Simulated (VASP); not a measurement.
## GeSe: single point with LDA

The system is GeSe.

```
Ge Se
1.0
     0.00000    2.75831    2.75831
     2.75831    0.00000    2.75831
     2.75831    2.75831    0.00000
Ge Se
1 1
Direct
  0.00000 0.00000 0.00000
  0.50000 0.50000 0.50000
```

Measurements of this composition are mostly on another form, of space group No. 62.

```yaml
Program: VASP 6.6.1
Task: single point
Functional: LDA
Potentials_or_basis: VASP PAW LDA potentials, release 64 (Ge_d, Se)
Cutoff: 520 eV
k_mesh: 12 × 12 × 12
Occupations: gaussian, width 0.01 eV
Spin: no spin polarisation
```

The pressure is 0.2 GPa and the band gap on the k mesh is 0.35 eV, direct.

Levels at points of the mesh, in eV from the valence-band top:
```tsv
k point	band 8	band 9	band 10	band 11	band 12	band 13
(0.00, 0.00, 0.00)	-2.39	-2.39	-2.39	4.25	4.25	4.25
(0.50, 0.00, 0.00)	-2.14	-2.14	0.00	0.35	0.58	0.58
(0.50, 0.50, 0.00)	-6.77	-4.39	-4.39	2.59	5.94	5.94
```

Run time: 25 s on 1 thread of AMD EPYC 9R45 (Zen 5) (shared host), peak memory 0.15 GiB.

A k mesh can miss the band edges.
